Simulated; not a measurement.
## Calculated with an electronic-structure code: HfOs, settings compared

Input:

```yaml
crystal:
  lattice:
    - [3.291397, 0.0, 0.0]
    - [0.0, 3.291397, 0.0]
    - [0.0, 0.0, 3.291397]
  atoms:
    - { symbol: Os, position: [0.5, 0.5, 0.5] }
    - { symbol: Hf, position: [0.0, 0.0, 0.0] }
  symmetry: { tolerance: 0.0003 }
kpoints:
  mp_grid: { grid: [6, 6, 6], shift: [0, 0, 0] }
magnetization:
  spin_polarized: false
scf:
  occupations: { method: fermi_dirac }
hamiltonian:
  pseudopotentials: { kind: paw }
  xc: pbe
basis:
  ecutwfc: 420
output:
  forces: true
  stress: true
  eigenvalues: true
```

The command:

```bash
dft run input.yaml --threads 1 --pin off --max-ram 2560MiB --backend cpu --events-out ev --progress --plain --runs-dir out
```

Origin of the cell: a database entry, scaled a little.

The smearing width isn't typed, so it takes its default of 0.1 eV.

Output of this run (shortened):

```
Pseudopotentials: kind: paw
Pseudopotential: Os, paw, valence charge 16, recommended cutoff 420 eV (normal), Os.paw
Pseudopotential: Hf, paw, valence charge 26, recommended cutoff 420 eV (normal), Hf.paw
Functional definition: PBE
  exchange = pbe_x(kappa = kappa, mu = beta*pi^2/3)
  correlation = pbe_c(beta = beta)
Crystal: 2 atoms, lattice volume = 35.657 Å³
Basis set: ecut = 420 eV, 739 PW (Γ), exchange–correlation on 48×48×48 points (8 copies of the dense FFT grid, shifted against one another)
Bands: 26, of which v1, the nominal top of the filled ones, is band 21 counted from 1 (20 counted from 0)
Symmetry: 48 space group operations
Space group: Pm-3m (ITA 221), of the structure as read, at distance tolerance 9.9e-4 Å
k-points: 20 of 216
[… 4 lines left out …]
Initial density: superposition of atomic densities (neutral atoms: chi_scale 0, normalization atom), corrected by the library's trained network
Functional: x = pbe(κ = 0.804, μ = 0.219515), c = pbe(β = 0.066725)
SCF iter   1: F=—  HF=-27107.173930 eV  Δρ=7.83e-3  dr2=4.17e-2
SCF iter   2: F=—  HF=-27107.170124 eV  Δρ=4.45e-3  dr2=1.43e-2
SCF iter   3: F=—  HF=-27107.167998 eV  Δρ=6.19e-4  dr2=2.27e-4
SCF iter   4: F=—  HF=-27107.167913 eV  Δρ=4.17e-4  dr2=4.40e-5
SCF iter   5: F=—  HF=-27107.167886 eV  Δρ=1.19e-4  dr2=4.79e-6
SCF iter   6: F=—  HF=-27107.167885 eV  Δρ=2.64e-5  dr2=1.51e-7
SCF iter   7: F=-27107.167885 eV  HF=-27107.167885 eV  Δρ=4.92e-6  dr2=8.65e-9
SCF 1 converged in 7 iterations: F = -27107.167885 eV  dr2 = 8.65e-9
SCF converged after 7 iterations
Free energy (F): -27107.167885 eV
Harris-Foulkes:  -27107.167885 eV  (|F-HF|=1.06e-8)
Internal energy: -27107.151758 eV  (E = F + TS)
E sigma→0 (E₀):  -27107.159822 eV
Entropy (-TS):   -0.016127 eV (-8.064 meV/atom)
Fermi energy:    22.692136 eV
--- Per-component energies (eV) ---
  E_band       = -7.679991
  E_kinetic    = 984.764523
  E_local      = -5782.545153  (includes V_loc(G=0)·N_el)
  E_nonlocal   = -1245.943526
  E_hartree    = 2687.092957
  E_xc         = -566.668378
  E_vxc        = -549.992092  (∫ρ·V_xc dr)
  E_paw        = -15939.897275  (= ΣΔE_a)
  E_vpaw       = 1211.855070  (= ΣTr[D̂ρ^β])
  E_aug_tail   = -0.000065  (compensation charges beyond the density's cutoff)
  E_ewald      = -7243.954840
  E_smearing   = -0.016127  (= −TS)
  Σ components = -27107.167885   (vs F -27107.167885, Δ=0.00e0)
--- Forces (eV/Å), atoms counted from 1 ---
  atom   1  Os     0.000000     0.000000    -0.000000
  atom   2  Hf    -0.000000     0.000000    -0.000000
  max |Σ_I F_I| component: 0.0 eV/Å
--- Stress (GPa, compression-positive) ---
       -5.513675       0.000000       0.000000
        0.000000      -5.513675       0.000000
        0.000000       0.000000      -5.513675
  P = ⅓ Tr σ = -5.5137 GPa (-55.137 kbar)
```

The same input was run again with these changes:

1. `hamiltonian.hubbard` default → { sites: [{ species: Os, l: d, u_eff: 1.0 }], double_counting: fll }; `basis.xc_grid` default → 4; `hamiltonian.pseudopotentials` { kind: paw } → { kind: nc, accuracy: standard }
2. `hamiltonian.hubbard` default → { sites: [{ species: Os, l: d, u_eff: 6.0 }], double_counting: amf }; `basis.ecutwfc` 420 → "51.4 Ry"; `scf.mixing.preconditioner` default → resta
3. `kpoints.mp_grid.grid` [6, 6, 6] → [3, 3, 3]; `scf.mixing.preconditioner` default → ldos
4. `crystal.atoms[0].symbol` Os → os; `scf.max_iter` default → 100

```json
{"run": "base", "end": "converged", "SCF iterations": "7", "P (GPa)": "-5.51", "max force component (eV/Å)": "0.000", "gap on mesh (eV)": "none", "moment (μB)": "–", "ΔE(σ→0) (meV/atom)": "0"}
{"run": "1", "end": "converged", "SCF iterations": "9", "P (GPa)": "-4.68", "max force component (eV/Å)": "0.000", "gap on mesh (eV)": "none", "moment (μB)": "–", "ΔE(σ→0) (meV/atom)": "–"}
{"run": "2", "end": "converged", "SCF iterations": "11", "P (GPa)": "-0.47", "max force component (eV/Å)": "0.000", "gap on mesh (eV)": "none", "moment (μB)": "–", "ΔE(σ→0) (meV/atom)": "–"}
{"run": "3", "end": "converged", "SCF iterations": "7", "P (GPa)": "-6.04", "max force component (eV/Å)": "0.000", "gap on mesh (eV)": "0.84", "moment (μB)": "–", "ΔE(σ→0) (meV/atom)": "-128.83"}
{"run": "4", "end": "input refused", "SCF iterations": "0", "P (GPa)": "–", "max force component (eV/Å)": "–", "gap on mesh (eV)": "–", "moment (μB)": "–", "ΔE(σ→0) (meV/atom)": "–"}
```

Energies are compared only where functional, datasets, charge and starting cell are the same.

Not properties of the system: run 3 (too coarse or loose: `kpoints.mp_grid.grid` = [3, 3, 3]).

Caveats of the base run: no moments, though an odd count or open d shells may carry them; no spin-orbit coupling, though heavy elements are present; the k mesh is coarse if the cell is a metal.

Run 1: the cutoff lies below the datasets' advice.

Time of the base run: 1 s on 1 thread of Intel(R) Xeon(R) 6975P-C (Granite Rapids), with other jobs on the host, peak memory 0.33 GiB, from the program's own first density.
